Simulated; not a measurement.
VO2:

```
CELL_PARAMETERS angstrom
6.01500 -1.84650 0.00000
6.01500 1.84650 0.00000
-1.78036 0.00000 6.16820
ATOMIC_POSITIONS crystal
V 0.09800 0.09800 0.70000
V 0.90200 0.90200 0.30000
V 0.19500 0.19500 0.27500
V 0.80500 0.80500 0.72500
O 0.26200 0.26200 0.62700
O 0.73800 0.73800 0.37300
O 0.06600 0.06600 0.40500
O 0.93400 0.93400 0.59500
O 0.13700 0.13700 0.00900
O 0.86300 0.86300 0.99100
O 0.35800 0.35800 0.27100
O 0.64200 0.64200 0.72900
```

| Property | Result |
| --- | --- |
| Program | unnamed code |
| Task | relaxation of cell and atoms |
| Functional | BLYP |
| Dispersion | D3(BJ) |
| Potentials or basis | built-in PAW |
| Cutoff | 420 eV (not typed: the program's choice for these potentials) |
| k mesh | 8 × 8 × 5 |
| Occupations | fermi-dirac, width 0.05 eV |
| Spin | collinear spin, ferromagnetic start |
| Starting moments | [2.0, 2.0, 2.0, 2.0, 0.0, 0.0, 0.0, 0.0, 0.0, 0.0, 0.0, 0.0] μB |

At the start: volume 11.42 Å³/atom.

Question: Where does the relaxation end?

Answer: It ends after 10 steps and the volume is 11.35 Å³/atom (-0.6 %); space group C2/m (No. 12, to 0.05 Å); moment 4.00 μB per cell.

The path:
| step | energy change (eV) | largest force (eV/Å) | volume (Å³) |
| --- | --- | --- | --- |
| 1 | 0.0000 | 3.2806 | 137.02 |
| 2 | -0.6897 | 1.8276 | 137.69 |
| 3 | -1.0717 | 0.3542 | 137.55 |
| 4 | -1.1265 | 0.0835 | 136.33 |
| 5 | -1.1292 | 0.0588 | 136.35 |
| 6 | -1.1304 | 0.0157 | 136.20 |
| 7 | -1.1302 | 0.0046 | 136.25 |
| 8 | -1.1267 | 0.0044 | 136.25 |
| 9 | -1.1271 | 0.0040 | 136.19 |
| 10 | -1.1268 | 0.0040 | 136.19 |

Final structure:
```
CELL_PARAMETERS angstrom
5.99180 -1.84245 -0.05488
5.99180 1.84245 -0.05488
-1.82977 0.00000 6.18512
ATOMIC_POSITIONS crystal
V 0.09962 0.09962 0.70444
V 0.90038 0.90038 0.29556
V 0.19471 0.19471 0.27763
V 0.80529 0.80529 0.72237
O 0.26843 0.26843 0.65879
O 0.73157 0.73157 0.34121
O 0.05929 0.05929 0.36919
O 0.94071 0.94071 0.63081
O 0.13433 0.13433 0.00563
O 0.86567 0.86567 0.99437
O 0.36485 0.36485 0.29376
O 0.63515 0.63515 0.70624
```

Caveat: the plane-wave basis is chosen anew once the cell has moved, so the energies of steps on either side of that aren't comparable; the pressure holds a Pulay correction of +0.9 GPa for the finite cutoff; pairwise dispersion overbinds metals, which lowers pressure and volume; the PAW data sets come from PBE, with cores solved anew for the run's functional, which leaves a small shift of forces and pressure.

The BLYP+D3(BJ) cell relaxation behind this (12 atoms in its input) took 8.7 min of wall time on 4 threads of Arm Neoverse V1, with a peak memory of 1.5 GiB. The command was `dft run input.yaml --threads 4 --pin off --max-ram 11264MiB --backend cpu --events-out ev --progress --plain --runs-dir out`. The host was shared, and the program was a development build.
